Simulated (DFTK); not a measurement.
MgAl2C2: single point with PBE

Crystal: MgAl2C2.

```xyz
5
Lattice="3.3770 0.0000 0.0000 -1.6885 2.9246 0.0000 0.0000 0.0000 5.8170" Properties=species:S:1:pos:R:3 pbc="T T T"
Al    1.6509    0.9017    3.6393
Al    0.0148    1.9026    2.1704
Mg    0.0441    0.0651    0.0315
C     1.6640    0.9846    1.5399
C    -0.0210    1.9217    4.2724
```

The cell isn't the ideal one: atoms moved at random, drawn with an rms of 0.05 Å.

```
Program             : DFTK 0.8.2
Task                : single point
Functional          : PBE
Potentials or basis : dojo.nc.sr.pbe.v0_4_1.standard.upf (PBE)
Cutoff              : 1143 eV
k mesh              : 9 × 9 × 5
Occupations         : fermi-dirac, width 0.05 eV
Spin                : no spin polarisation
```

The pressure is 2.9 GPa. The largest force is 2.934 eV/Å and the band gap on the k mesh is 1.55 eV, indirect (least direct gap 2.59 eV).

Forces in eV/Å, atoms in the order of the input:
```
Al   0.468  0.756  2.796
Al  -0.678  0.480 -2.396
Mg  -0.159 -0.273 -0.280
C    0.422 -0.569  0.718
C   -0.054 -0.391 -0.844
```

Stress tensor (GPa, compression positive):
```
 3.55 -1.50  0.41
-1.50  3.87  1.18
 0.41  1.18  1.21
```

Levels at points of the mesh, in eV from the valence-band top:
```tsv
k point	band 9	band 10	band 11	band 12	band 13	band 14	band 15	band 16
(0.00, 0.00, 0.00)	-0.99	-0.54	-0.13	0.00	3.25	4.54	6.48	6.60
```

Run time: 23 min on 1 thread of Intel(R) Xeon(R) 6975P-C (Granite Rapids), with other jobs on the host, peak memory 11 GiB.

Caveat: an odd mesh through Γ misses points on the zone boundary, where band edges often lie.
